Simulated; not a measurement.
Runs of the program on MnPt. It takes space group P4/mmm (No. 123, tetragonal). Conventional cell: a = 2.830 Å, b = 2.830 Å, c = 3.660 Å, α = 90.00°, β = 90.00°, γ = 90.00°. Pt (site symmetry 4/mmm) is surrounded by 8 Mn at 2.71 Å and 4 Pt at 2.83 Å. Mn (site symmetry 4/mmm) is surrounded by 8 Pt at 2.71 Å and 4 Mn at 2.83 Å.

```tsv
task	level	potentials or basis	spin	U	cell	k mesh	cutoff (eV)	smearing	pressure (GPa)	moment (μB)	relaxed volume (Å³/atom)
relaxation of cell and atoms	BLYP	all-electron LAPW, scalar-relativistic	collinear, ferromagnetic start	-	relaxed	9 × 9 × 7	-	fermi-dirac 0.05 eV	0.0	(a)	(b)
density of states	PBEsol+U	all-electron LAPW, scalar-relativistic	collinear, ferromagnetic start	Mn d U = 6.2 eV, Pt d U = 4.5 eV	as given	9 × 9 × 7	266	tetrahedron	17.6	4.82	-
band structure	LDA	all-electron LAPW, relativistic spinors	non-collinear, ferromagnetic start, SOC	-	as given	7 × 7 × 5	266	fermi-dirac 0.05 eV	-12.1	3.96	-
relaxation of cell and atoms	revPBE+D4	all-electron LAPW, scalar-relativistic	collinear, ferromagnetic start	-	relaxed	9 × 9 × 7	-	fermi-dirac 0.05 eV	0.0	4.43	14.73
```

Alike in all rows: basis error allowed 0.001 eV/atom.

Problem. Fill in the values left out.

Solution. (a) 4.47; (b) 16.00.

Caveats: the magnetic state may not be the lowest (some runs); the program warned that the printed levels may be off, so bands, gaps and densities of states are rough (some runs); U is the effective U less J, on atomic orbitals that reach past the spheres (some runs); the U is typed as a test and isn't derived for this compound (some runs); the density of states is complete only up to the lowest level of the last band computed (some runs); with tetrahedron occupations forces and stress needn't match the slope of the energy (some runs); the k mesh is thin for a metal, which can move the energy by tens of meV per atom (some runs).

Runs at the PBE level aren't shown here.

Timing: 4 timed runs behind this (inputs of 2 atoms) took 27 s to 2.1 min of wall time each, on 2 threads of Arm Neoverse V2. Among them: revPBE+D4 cell relaxation, 1.9 min; BLYP cell relaxation, 1.9 min; LDA band structure with spin-orbit coupling, 2.1 min. Launch command: `dft run input.yaml --threads 2 --pin off --max-ram 6144MiB --backend cpu --events-out ev --progress --plain --runs-dir out`. This isn't a like-for-like benchmark. The hosts were shared, and the program was a development build.
